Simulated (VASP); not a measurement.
The system is SiS2.

```xyz
6
Lattice="-2.7100 2.7100 4.3590 2.7100 -2.7100 4.3590 2.7100 2.7100 -4.3590" Properties=species:S:1:pos:R:3 pbc="T T T"
Si    0.0000    0.0000    0.0000
Si    0.0000    2.7100    2.1795
S     1.2314    1.3550    1.0897
S    -1.3550    1.4786    3.2692
S     1.4786    1.3550    5.4487
S     4.0650    1.2314   -1.0897
```

| Item | Value |
| --- | --- |
| Program | VASP 6.6.1 |
| Task | relaxation of cell and atoms |
| Functional | PBE |
| Potentials or basis | VASP PAW PBE potentials, release 64 (Si, S) |
| Cutoff | 520 eV |
| k mesh | 7 × 7 × 7 |
| Occupations | gaussian, width 0.1 eV |
| Spin | no spin polarisation |

At the start: pressure 3.1 GPa; volume 21.34 Å³/atom.

**Question.** Where does the relaxation end?

**Answer.** Over 12 steps the energy falls by 12.6 meV/atom and the volume is 23.09 Å³/atom (+8.2 %); space group I-42d (No. 122, to 0.05 Å).

The path:
```
step  energy change (eV)  largest force (eV/Å)  pressure (GPa)  volume (Å³)
   1              0.0000                0.1933            3.15       128.05
   2             -0.0120                0.5416           -2.06       135.98
   3             -0.0419                0.2187            0.17       132.25
   4             -0.0501                0.1796            0.13       133.12
   5             -0.0641                0.0635            0.04       135.76
   6             -0.0654                0.0204            0.00       136.81
   7             -0.0681                0.0196            0.00       137.08
   8             -0.0736                0.0149           -0.02       137.87
   9             -0.0732                0.0083           -0.06       139.34
  10             -0.0753                0.0105           -0.03       138.58
  11             -0.0750                0.0386            0.24       138.25
  12             -0.0753                0.0027            0.01       138.53
```

Final structure:
```
Si S
1.0
    -2.81910    2.81910    4.35779
     2.81910   -2.81910    4.35779
     2.81910    2.81910   -4.35779
Si S
2 4
Direct
  0.00000 0.00000 0.00000
  0.75000 0.25000 0.50000
  0.37500 0.33920 0.46420
  0.66080 0.12500 0.03580
  0.87500 0.91080 0.53580
  0.08920 0.62500 0.96420
```

Run time: the PBE cell relaxation behind this (6 atoms in its input) needed 7.5 min (wall time) on one MPI rank of Intel Xeon 6975P-C (Granite Rapids). Launch command: `mpirun -np 1 vasp_std > vasp.out`. The host was shared with other jobs.
